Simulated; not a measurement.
## AgPd: how the free axis answers a strain

AgPd, R-3m, a = 2.850 Å, c = 14.007 Å. The structure is a Materials Project entry; whether it is the stable form wasn't checked. The program: PBE, PAW, 420 eV, Γ-centred 15×15×4 mesh on 6 atoms, Gaussian smearing 0.10 eV; no spin polarisation. Series: biaxial strain in the a-b plane, c and atoms relaxed; x is the strain in per cent. y is the change of c in per cent of 14.007 Å.

```
x (%) y (%)
 -3.0      ?
 -2.0   1.66
 -1.0   0.80
  0.0   0.00
  1.0  -0.78
  2.0  -1.53
  3.0  -2.31
```

Problem. Fit y = c1 x + c2 x² to the other rows, say what c1 measures, and predict the missing y.

Solution. Least squares on the rows shown. y = −0.8005 x + 0.01187 x². With no stress along c, c1 = −2C13/C33 = -0.800. At x = -3.0 the fit asked for gives 2.51 %. The run gave 2.49 %, so the fit is 0.02 % too high, within twice the rms miss on the fitted rows (0.02 %).

Wall-clock times with 6 atoms in the input, where recorded: PBE single point, 31 s; PBE cell relaxation (6 runs), 54 to 68 s each. They ran on one thread (processor not recorded). Each time covers all that its run computed. The program was a development build.
